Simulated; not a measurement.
Crystal: YS.

```
Y S
1.0
     0.00000    2.74365    2.74365
     2.74365    0.00000    2.74365
     2.74365    2.74365    0.00000
Y S
1 1
Direct
  0.50000 0.50000 0.50000
  0.00000 0.00000 0.00000
```

Base run:

| Quantity | Value |
| --- | --- |
| Program | unnamed code |
| Functional | r2SCAN |
| Potentials or basis | all-electron LAPW, scalar-relativistic |
| Cutoff | 192 eV (chosen from the basis error) |
| Basis error allowed | 0.001 eV/atom |
| k mesh | 8 × 8 × 8 |
| Occupations | fermi-dirac, width 0.05 eV |
| Spin | no spin polarisation |

Its results: pressure 2.3 GPa.

After a change of settings the same cell gave: pressure -1.4 GPa. Which change was it?
A. functional from r2SCAN to RPBE; occupations from fermi-dirac, width 0.05 eV to gaussian, width 0.05 eV
B. functional from r2SCAN to PBEsol
C. functional from r2SCAN to LDA

B.

Runs at the PBE level aren't shown here.

Cost: 4 timed runs behind this (inputs of 2 atoms) took 6.7 to 11 s of wall time each, on one thread of Arm Neoverse V1 or Arm Neoverse V2. The hosts were shared with other jobs. The program was a development build.
